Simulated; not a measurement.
Runs of the program on MgAu. It takes space group Pm-3m (No. 221, cubic). Conventional cell: a = 3.259 Å, b = 3.259 Å, c = 3.259 Å, α = 90.00°, β = 90.00°, γ = 90.00°. Au (site symmetry m-3m) has 8 Mg at 2.82 Å as nearest neighbours. Mg (site symmetry m-3m) has 8 Au at 2.82 Å as nearest neighbours.

```csv
task,level,potentials or basis,cutoff (eV),basis error allowed,pressure (GPa),V0 of scaled cells (Å³/atom),B0 (GPa)
band structure,LDA,"all-electron LAPW, scalar-relativistic",207,0.001 eV/atom,(a),-,-
equation of state,PBEsol,"all-electron LAPW, scalar-relativistic",-,0.0005 eV/atom,-,17.35,91
equation of state,LDA,"all-electron LAPW, scalar-relativistic",-,0.001 eV/atom,-,16.74,(b)
band structure,PBEsol,"all-electron LAPW, non-relativistic",207,0.001 eV/atom,12.0,-,-
band structure,PBEsol,all-electron PAW datasets made for the crystal,260,-,0.2,-,-
```

Alike in all rows: no spin polarisation; cell as given; k mesh 8 × 8 × 8; smearing fermi-dirac 0.05 eV.

Q: Estimate the missing entries.

A: (a) -3.1; (b) 101.

Caveats: relativity is left out, which matters for the heavier elements (some runs).

Not every run made on this cell is shown here.

Timing: 5 timed runs behind this (inputs of 2 atoms) took 8.9 to 77 s of wall time each (median 11 s), on one thread of various AMD EPYC and Arm Neoverse processors. Of these: PBEsol band structure (2 runs), 8.9 to 9.1 s each; PBEsol equation of state, 77 s. Each time covers all that its run computed. The hosts were shared, so the times are rough. The program was a development build.
